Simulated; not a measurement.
# ScCl: projected DOS by orbital

```xyz
4
Lattice="1.7365 1.0026 8.9033 -1.7365 1.0026 8.9033 0.0000 -2.0051 8.9033" Properties=species:S:1:pos:R:3 pbc="T T T"
Sc    0.0000    0.0000    5.7079
Sc    0.0000    0.0000   21.0021
Cl    0.0000    0.0000   10.4543
Cl    0.0000    0.0000   16.2557
```

Atoms are numbered in the order listed.

The cell is COD entry 4343683, as deposited and not checked against the literature; nothing was relaxed.

All numbers below come from DFT, PBE, all-electron LAPW, scalar-relativistic.

Sampling and basis: a Γ-centred 10×10×10 k mesh, Fermi–Dirac smearing of 0.02 eV, basis error target 0.5 meV/atom, no spin polarisation.

States per eV for one atom of each kind, in 0.4 eV bins named by their centres, from the Fermi level, projected on a minimal set of Löwdin-orthogonalised atomic shells; orbitals are real harmonics on the Cartesian axes, equal curves share a column, and empty bins are left out, as is all above 1.6 eV, near the top of the computed bands.

Sc1 3d:

```
# E all dz2 dxz=dyz dx2-y2=dxy
-6.3 0.01 0.00 0.00 0.00
-5.9 0.20 0.05 0.04 0.03
-5.5 0.09 0.03 0.01 0.02
-5.1 0.19 0.04 0.03 0.04
-4.7 0.28 0.04 0.05 0.07
-4.3 0.22 0.01 0.08 0.02
-3.9 0.16 0.00 0.04 0.03
-3.5 0.01 0.00 0.00 0.00
-1.9 0.01 0.00 0.00 0.00
-1.5 0.12 0.00 0.06 0.00
-1.1 0.24 0.00 0.10 0.02
-0.7 0.55 0.01 0.21 0.06
-0.3 0.66 0.10 0.10 0.18
0.1 2.89 1.13 0.21 0.67
0.5 0.47 0.00 0.07 0.17
0.9 0.30 0.01 0.04 0.11
1.3 1.13 0.37 0.17 0.21
```

Cl3 3p:

```
# E all pz px=py
-6.3 0.19 0.01 0.09
-5.9 2.46 0.47 0.99
-5.5 1.11 0.40 0.36
-5.1 2.44 1.46 0.49
-4.7 2.91 1.77 0.57
-4.3 2.36 0.13 1.11
-3.9 1.54 0.00 0.77
-3.5 0.05 0.00 0.03
-1.9 0.05 0.04 0.01
-1.5 0.14 0.09 0.03
-1.1 0.08 0.03 0.02
-0.7 0.06 0.01 0.02
-0.3 0.04 0.02 0.01
0.1 0.13 0.08 0.02
0.5 0.02 0.00 0.01
0.9 0.01 0.00 0.00
1.3 0.02 0.01 0.01
```

Sc1 4s:

```
# E all
-6.3 0.01
-5.9 0.14
-5.5 0.08
-5.1 0.19
-4.7 0.08
-4.3 0.02
-3.9 0.01
-1.9 0.09
-1.5 0.31
-1.1 0.26
-0.7 0.20
-0.3 0.08
0.1 0.12
0.5 0.01
1.3 0.01
```

The run behind this (4 atoms in its input) took 73 s of wall time on one thread (processor not recorded). The program was a development build.
